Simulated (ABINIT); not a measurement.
Wanted: the native input for an ABINIT 10.8.3 (patched build) run.

- Task: equation of state
- Functional: LDA
- Potentials or basis: JTH PAW LDA v2.0
- Cutoff: 408 eV
- k mesh: 12 × 12 × 12
- Occupations: fermi-dirac, width 0.05 eV
- Spin: collinear spin, ferromagnetic start
- Starting moments: [2.0] μB
- Fine-grid cutoff: 816.342 eV

Crystal: V.

```
V
1.0
    -1.51435    1.51435    1.51435
     1.51435   -1.51435    1.51435
     1.51435    1.51435   -1.51435
V
1
Direct
  0.00000 0.00000 0.00000
```

One way to write it, as run:

run.abi

```
# Datasets: one volume each
ndtset 7
getwfk -1
scalecart1 3*0.9795861087
scalecart2 3*0.9864848297
scalecart3 3*0.9932883884
scalecart4 3*1.0000000000
scalecart5 3*1.0066227096
scalecart6 3*1.0131594038
scalecart7 3*1.0196128224

# Pseudopotentials
pp_dirpath "./"
pseudos "V.LDA_PW-JTH.xml"

# Structure
acell 3*1.0 Angstrom
rprim
    -1.5143500000     1.5143500000     1.5143500000
     1.5143500000    -1.5143500000     1.5143500000
     1.5143500000     1.5143500000    -1.5143500000
ntypat 1
znucl 23
natom 1
typat 1
xred
     0.0000000000     0.0000000000     0.0000000000

# Plane-wave basis
ecut 15.0
pawecutdg 30.0

# k points
kptopt 1
ngkpt 12 12 12
nshiftk 1
shiftk 0.0 0.0 0.0

# Exchange and correlation
ixc 7

# Bands and occupations
nband 11
occopt 3
tsmear 0.05 eV

# Spin
nsppol 2
spinat
     0.0000000000     0.0000000000     2.0000000000

# SCF cycle
nstep 100
tolvrs 1.0e-9

# Output
iomode 3
prtwf 1
prtden 0
prteig 0
prtebands 0
enunit 2
```

Potentials or basis: JTH PAW LDA v2.0.

The run is started by

```console
$ abinit run.abi > log 2>&1
```

Results of the run:

The equilibrium volume is 12.56 Å³/atom (rough: see the caveat). The bulk modulus is 207 GPa (rough).

Caveat: pressures at fixed basis lie under the slope of the energies; the minimum lies near or beyond the end of the volumes run.

Wall time 71 s on 1 thread of Arm Neoverse V1, with other jobs on the host, peak memory 0.11 GiB.
